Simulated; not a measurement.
# AlGaN2: ab initio molecular dynamics

The task, for AlGaN2: run short molecular dynamics at set temperatures.

Computed with an electronic-structure code (DFT PBEsol, scalar-relativistic, plane waves, PAW, unless a step's input says otherwise).

**1. Starting point**

Symmetry: P-4m2, No. 115, tetragonal system. Conventional cell: a = 3.141 Å, b = 3.141 Å, c = 4.424 Å, α = 90.00°, β = 90.00°, γ = 90.00°. Around Al (site symmetry -4m2) lie 4 N at 1.89 Å. Ga (site symmetry -4m2) is surrounded by 4 N at 1.95 Å. Around N (site symmetry 2mm) lie 2 Al at 1.89 Å and 2 Ga at 1.95 Å.

Coordinates:

```
CELL_PARAMETERS angstrom
3.14088 0.00000 0.00000
0.00000 3.14088 0.00000
0.00000 0.00000 4.42384
ATOMIC_POSITIONS crystal
Al 0.50000 0.50000 0.50000
Ga 0.00000 0.00000 0.00000
N 0.50000 0.00000 0.73826
N 0.00000 0.50000 0.26174
```

The structure comes from the Materials Project (structure only).

**2. A first look at the start**

Contents of input.yaml:

```yaml
crystal:
  lattice:
    - [3.1408770487, 0.0, 0.0]
    - [0.0, 3.1408770487, 0.0]
    - [0.0, 0.0, 4.42383794]
  atoms:
    - { symbol: Al, position: [0.5, 0.5, 0.5] }
    - { symbol: Ga, position: [0.0, 0.0, 0.0] }
    - { symbol: "N", position: [0.5, 0.0, 0.73826481] }
    - { symbol: "N", position: [0.0, 0.5, 0.26173519] }
basis:
  ecutwfc: 420
kpoints:
  mp_grid: { grid: [6, 6, 4] }
hamiltonian:
  xc: pbesol
scf:
  occupations: { method: gaussian, width: 0.1 }
output:
  forces: true
  stress: true
  eigenvalues: true
```

Started as:

```bash
$ dft run input.yaml --threads 4 --pin off --max-ram 5120MiB --backend cpu --events-out ev --progress --plain --runs-dir out
```

The program printed, shortened:

```text
[...]
SCF converged after 6 iterations
Free energy (F): -5028.740857 eV
[...]
E sigma→0 (E₀):  -5028.740857 eV
Fermi energy:    9.685002 eV
[...]
--- Forces (eV/Å), atoms counted from 1 ---
  atom   1  Al    -0.00000000     0.00000000     0.00000000
  atom   2  Ga    -0.00000000     0.00000000     0.00000000
  atom   3  N      0.00000000     0.00000000     0.14889786
  atom   4  N      0.00000000     0.00000000    -0.14889786
[...]
--- Stress (GPa, compression-positive) ---
        0.251728       0.000000      -0.000000
        0.000000       0.251728       0.000000
       -0.000000       0.000000       0.011908
  P = ⅓ Tr σ = 0.1718 GPa (1.718 kbar)
--- Band table (eV; the first three rows and the last of 30) ---
  k-point 0: bands = ["-7.1867", "-5.7661", "-4.7229", "-4.7229", "-4.6781", "-4.5219", "-3.3740", "2.7206", "5.9527", "5.9527", "8.0513", "8.2959", "8.2959", "11.0717", "11.7705", "15.8107", "19.4671"]
[...]
```

Wall time 1 s (4 threads of Intel Xeon Platinum 8488C (Sapphire Rapids), shared host); peak memory 0.37 GiB.

No relaxation comes first: the listed cell is the starting point.

**3. Reference: the perfect supercell**

Contents of input.yaml:

```yaml
crystal:
  lattice:
    - [3.1408770487, -3.1408770487, -4.42383794]
    - [3.1408770487, 3.1408770487, 4.42383794]
    - [-3.1408770487, -3.1408770487, 4.42383794]
  atoms:
    - { symbol: Al, position: [0.5, 0.5, 0.5] }
    - { symbol: Al, position: [0.0, 0.5, 0.0] }
    - { symbol: Al, position: [0.0, 0.0, 0.5] }
    - { symbol: Al, position: [0.5, 0.0, 0.0] }
    - { symbol: Ga, position: [0.5, 0.0, 0.5] }
    - { symbol: Ga, position: [0.0, 0.0, 0.0] }
    - { symbol: Ga, position: [0.0, 0.5, 0.5] }
    - { symbol: Ga, position: [0.5, 0.5, 0.0] }
    - { symbol: "N", position: [0.75, 0.619132405, 0.869132405] }
    - { symbol: "N", position: [0.25, 0.619132405, 0.369132405] }
    - { symbol: "N", position: [0.25, 0.119132405, 0.869132405] }
    - { symbol: "N", position: [0.75, 0.119132405, 0.369132405] }
    - { symbol: "N", position: [0.25, 0.130867595, 0.380867595] }
    - { symbol: "N", position: [0.75, 0.130867595, 0.880867595] }
    - { symbol: "N", position: [0.75, 0.630867595, 0.380867595] }
    - { symbol: "N", position: [0.25, 0.630867595, 0.880867595] }
  symmetry: { detect: false }
basis:
  ecutwfc: 420
kpoints:
  mp_grid: { grid: [2, 2, 2], shift: [0.5, 0.5, 0.5] }
hamiltonian:
  xc: pbesol
scf:
  occupations: { method: gaussian, width: 0.1 }
output:
  forces: true
  stress: true
  eigenvalues: true
```

Started as:

```bash
$ dft run input.yaml --threads 4 --pin off --max-ram 5120MiB --backend cpu --events-out ev --progress --plain --runs-dir out
```

The program printed, shortened:

```text
Warning: RAYON_NUM_THREADS=4 ignored (pool sized by the plan → 4); use --threads N
[...]
Pseudopotentials: kind: paw
Pseudopotential: Al, paw, valence charge 3, recommended cutoff 420 eV (normal), Al.paw
Pseudopotential: Ga, paw, valence charge 13, recommended cutoff 420 eV (normal), Ga.paw
Pseudopotential: N, paw, valence charge 5, recommended cutoff 420 eV (normal), N.paw
Functional definition: PBEsol
[...]
Crystal: 16 atoms, lattice volume = 174.567 Å³
Basis set: ecut = 420 eV, 3455 PW (Γ), exchange–correlation on 90×90×90 points (8 copies of the dense FFT grid, shifted against one another)
Bands: 68, of which v1, the nominal top of the filled ones, is band 52 counted from 1 (51 counted from 0)
Symmetry: 1 space group operations
k-points: 4 of 8 (time reversal used)
[...]
SCF iter   1: F=—  HF=-20115.171729 eV  |F-HF|=—  |Δ(HF+E_count)|=         —  Δρ=1.21e-2  dr2=2.57e-1  ethr=1.77e-3  ⟨swp⟩=7.5  Hψ=1183  notcnv=0  defer=2
[...]
SCF iter   7: F=-20115.097764 eV  HF=-20115.097764 eV  |F-HF|=2.07e-8  |Δ(HF+E_count)|=   6.40e-8  Δρ=4.35e-6  dr2=3.07e-8  ethr=9.62e-11  ⟨swp⟩=8.0  Hψ=924  notcnv=0
[...]
SCF converged after 7 iterations
Free energy (F): -20115.097764 eV
[...]
E sigma→0 (E₀):  -20115.097764 eV
Fermi energy:    10.126280 eV
[...]
--- Forces (eV/Å), atoms counted from 1 ---
  atom   1  Al    -0.00005761     0.00001156     0.00000381
  atom   2  Al    -0.00002291    -0.00001161     0.00004485
  atom   3  Al     0.00005768    -0.00000768    -0.00003483
  atom   4  Al     0.00002309     0.00000752     0.00000607
  atom   5  Ga    -0.00001765     0.00002205     0.00000777
  atom   6  Ga    -0.00000894    -0.00002249     0.00001056
  atom   7  Ga     0.00001772     0.00000587    -0.00001602
  atom   8  Ga     0.00000872    -0.00000596    -0.00001328
[...]
--- Stress (GPa, compression-positive) ---
        0.599379      -0.000001       0.000000
       -0.000001       0.599362       0.000001
        0.000000       0.000001      -0.708799
  P = ⅓ Tr σ = 0.1633 GPa (1.633 kbar)
--- Band table (eV) ---
[...]
```

It took 1.9 s on 4 threads of Intel Xeon Platinum 8488C (Sapphire Rapids), shared host; peak memory 0.54 GiB.

**4. A trajectory at 200 K**

65 steps of 2 fs with a Langevin thermostat, velocities drawn for 200 K, at 1.00 times the reference volume.

Edit input.yaml of step 3 so:

```diff
@@ -22,3 +22,2 @@
     - { symbol: "N", position: [0.25, 0.630867595, 0.880867595] }
-  symmetry: { detect: false }
 basis:
@@ -30,3 +29,5 @@
 scf:
-  occupations: { method: gaussian, width: 0.1 }
+  occupations: { method: fermi_dirac, width: 0.02 }
+  lower_state_search: "off"
+  convergence: { dr2_threshold: 1.0e-07 }
 output:
@@ -34,2 +35,9 @@
   stress: true
-  eigenvalues: true
+md:
+  timestep: 2.0
+  n_steps: 65
+  ensemble: nvt_langevin
+  temperature: 200.0
+  initial_velocities: maxwell_boltzmann
+  seed: 24724
+  friction: 0.05
```

Started as:

```bash
$ dft run input.yaml --threads 4 --pin off --max-ram 5120MiB --backend cpu --events-out ev --progress --plain --runs-dir out
```

The program printed, shortened:

```text
Warning: md: disabling space-group detection — thermal motion breaks the input geometry's symmetry, so no spatial operation reduces the k-mesh or symmetrises the density; time reversal is kept, so that k and −k are solved as one point where they differ and the mesh holds both, and exact [...]
Warning: output.stress: scf.convergence.dr2_threshold = 1e-7 eV (the SCF's general default) is looser than the 1.6e-9 eV advised for a printed stress (1e-10 eV for each atom of the cell: 16). What an SCF threshold leaves in a stress goes as its square root, and in the free energy as the [...]
Warning: RAYON_NUM_THREADS=4 ignored (pool sized by the plan → 4); use --threads N
[...]
[... 5 set-up lines as earlier in the session ...]
[...]
Crystal: 16 atoms, lattice volume = 174.567 Å³
Basis set: ecut = 420 eV, 3455 PW (Γ), exchange–correlation on 90×90×90 points (8 copies of the dense FFT grid, shifted against one another)
Bands: 68, of which v1, the nominal top of the filled ones, is band 52 counted from 1 (51 counted from 0)
[... 1 set-up line as earlier in the session ...]
k-points: 4 of 8 (time reversal used)
[...]
SCF iter   1: F=—  HF=-20115.171625 eV  |F-HF|=—  |Δ(HF+E_count)|=         —  Δρ=1.21e-2  dr2=2.56e-1  ethr=1.77e-3  ⟨swp⟩=7.0  Hψ=1138  notcnv=0  defer=4
[...]
md step     0: t =     0.00 fs  T =   187.5 K  F+E_penalty+E_count = -20115.09776358 eV  E_kin = 0.387780 eV  P_inst = 0.4005 GPa  (7 SCF iters)
[...]
md step     4: t =     8.00 fs  T =   152.1 K  F+E_penalty+E_count = -20114.86784454 eV  E_kin = 0.314621 eV  P_inst = 0.7966 GPa  (7 SCF iters)
md step     5: t =    10.00 fs  T =   108.6 K  F+E_penalty+E_count = -20114.78090771 eV  E_kin = 0.224602 eV  P_inst = 0.9007 GPa  (6 SCF iters)
```

**5. The log goes on: dynamics (nvt_langevin) at 200 K, volume x 1.0**

Output, continued, shortened:

```text
md step     6: t =    12.00 fs  T =    91.3 K  F+E_penalty+E_count = -20114.72419271 eV  E_kin = 0.188906 eV  P_inst = 0.9704 GPa  (6 SCF iters)
[...]
md step    21: t =    42.00 fs  T =   155.0 K  F+E_penalty+E_count = -20114.89185611 eV  E_kin = 0.320618 eV  P_inst = 0.7499 GPa  (6 SCF iters)
[...]
md step    36: t =    72.00 fs  T =   156.0 K  F+E_penalty+E_count = -20114.78198334 eV  E_kin = 0.322610 eV  P_inst = 0.5923 GPa  (6 SCF iters)
[...]
md step    51: t =   102.00 fs  T =   234.8 K  F+E_penalty+E_count = -20114.65046140 eV  E_kin = 0.485623 eV  P_inst = 1.0686 GPa  (6 SCF iters)
[...]
md step    64: t =   128.00 fs  T =   171.1 K  F+E_penalty+E_count = -20114.56836050 eV  E_kin = 0.353842 eV  P_inst = 1.0801 GPa  (6 SCF iters)
[...]
md step    65: t =   130.00 fs  T =   186.7 K  F+E_penalty+E_count = -20114.58356215 eV  E_kin = 0.386086 eV  P_inst = 1.0950 GPa  (7 SCF iters)
SCF converged after 7 iterations
Free energy (F): -20114.583562 eV
[...]
E sigma→0 (E₀):  -20114.583562 eV
Fermi energy:    10.141698 eV
[...]
--- Forces (eV/Å), atoms counted from 1 ---
  atom   1  Al    -0.54949082    -0.12620979    -0.68869603
  atom   2  Al     0.28430727    -1.39282464    -1.15125037
  atom   3  Al    -0.56047872    -0.70502000    -0.26942473
  atom   4  Al    -0.35623981    -0.01094357    -0.70854315
  atom   5  Ga    -1.55744402    -0.84425694    -0.38988266
  atom   6  Ga     0.47258576     0.40008043     1.10942487
  atom   7  Ga     0.46472018     0.27957846    -0.53146179
  atom   8  Ga    -0.58454241    -0.06344537     0.14595154
[...]
--- Stress (GPa, compression-positive) ---
       -0.247570      -0.286748      -1.583009
       -0.286747       2.637544       1.340332
       -1.583013       1.340334       0.186188
  P = ⅓ Tr σ = 0.8587 GPa (8.587 kbar)
--- MD trajectory: 65 steps, t = 0.0 → 130.0 fs ---
  final state: T = 186.7 K   F+E_penalty+E_count = -20114.58356215 eV   E_kin = 0.386086 eV
```

Wall time 92 s (4 threads of Intel Xeon Platinum 8488C (Sapphire Rapids), shared host); peak memory 0.58 GiB.

**6. Traces and frames**

One row in 3; energies are changes from the first frame, and the pressure holds the kinetic part:

```
time (fs)  T (K)  potential (meV/atom)  pressure (GPa)
      0.0    188                   0.0             0.4
      6.0    182                   8.7             0.7
     12.0     91                  23.3             1.0
     18.0    150                  19.3             0.9
     24.0    160                  13.7             0.6
     30.0    162                  12.4             0.6
     36.0    141                  13.0             0.7
     42.0    155                  12.9             0.8
     48.0    186                  13.7             0.7
     54.0    188                  15.4             0.7
     60.0    199                  20.8             0.8
     66.0    183                  22.6             0.7
     72.0    156                  19.7             0.6
     78.0    209                  16.0             0.6
     84.0    162                  15.8             0.6
     90.0    144                  18.9             0.7
     96.0    259                  22.1             0.9
    102.0    235                  28.0             1.1
    108.0    224                  26.9             1.0
    114.0    169                  28.6             0.9
    120.0    171                  32.1             1.1
    126.0    188                  32.8             1.1
```

Positions and forces at chosen times:

```xyz
16
Lattice="3.141 -3.141 -4.424 3.141 3.141 4.424 -3.141 -3.141 4.424" Properties=species:S:1:pos:R:3:forces:R:3 pbc="T T T" time_fs=86.0 T_K=174
Al    1.497   -1.627    2.259    1.236    0.385   -0.220
Al    1.610    1.536    2.218   -0.200   -0.074    0.052
Al   -1.580   -1.569    2.157   -0.084    0.423    0.140
Al    1.540   -1.522   -2.242    0.809   -0.544    0.288
Ga    0.054   -3.116    0.026   -0.224   -0.754   -0.860
Ga    0.019    0.043    0.000   -0.116   -0.136    0.125
Ga   -0.024   -0.022    4.384    0.674    0.168    0.194
Ga    3.106   -0.056    0.021    0.286    0.197   -0.510
N     1.596   -3.196    3.288   -0.592    0.189    0.251
N     1.639   -0.034    3.288   -0.862    0.011   -0.147
N    -1.590   -3.100    3.234    0.343   -0.310    0.397
N     1.582   -3.126   -1.172   -0.087   -0.026   -0.630
N     0.032   -1.594    1.105   -0.675    1.119    0.823
N     0.024   -4.669    1.166   -0.025   -0.577    0.153
N     3.092   -1.608    1.152    0.073   -0.101    0.062
N     0.024   -1.593    5.545   -0.557    0.028   -0.118
16
Lattice="3.141 -3.141 -4.424 3.141 3.141 4.424 -3.141 -3.141 4.424" Properties=species:S:1:pos:R:3:forces:R:3 pbc="T T T" time_fs=130.0 T_K=187
Al    1.552   -1.538    2.268   -0.549   -0.126   -0.689
Al    1.568    1.586    2.241    0.284   -1.393   -1.151
Al   -1.606   -1.555    2.184   -0.560   -0.705   -0.269
Al    1.607   -1.569   -2.227   -0.356   -0.011   -0.709
Ga    0.083   -3.094    0.040   -1.557   -0.844   -0.390
Ga   -0.007   -0.021   -0.079    0.473    0.400    1.109
Ga   -0.062   -0.040    4.417    0.465    0.280   -0.531
Ga    3.161   -0.029   -0.014   -0.585   -0.063    0.146
N     1.599   -3.176    3.243   -0.944    0.911    0.219
N     1.558    0.002    3.323    0.142    0.353   -0.326
N    -1.594   -3.170    3.224    0.752    0.732    0.383
N     1.496   -3.133   -1.215    0.998   -0.252    0.380
N    -0.069   -1.561    1.116    0.897    0.553    0.890
N    -0.005   -4.719    1.117    0.820   -0.111    0.133
N     3.037   -1.646    1.130    0.824    1.103    0.177
N     0.061   -1.566    5.527   -1.103   -0.826    0.629
```

**7. Summary of results**

| quantity | value |
| --- | --- |
| mean temperature, second half (200 K run) | 185 K, spread 32 K |
| mean pressure, second half (200 K run) | 0.8 GPa |
| mean potential energy above the perfect cell (200 K run) | 24 meV/atom |
| mean square move, first to last frame (200 K run) | Al 0.00, Ga 0.01, N 0.01 Å² |

Over the second half of the 200 K run the temperature averages 185 K, with a standard deviation of 32 K. Among the stored frames no atom gets farther than 0.1 Å from its first place (drift of the whole removed), against a shortest distance of 1.89 Å, so within this short run the atoms stay near their sites. A harmonic crystal at 185 K would hold 22 meV/atom of potential energy; the run holds 24. Runs this short are not equilibrated, so the means are rough.
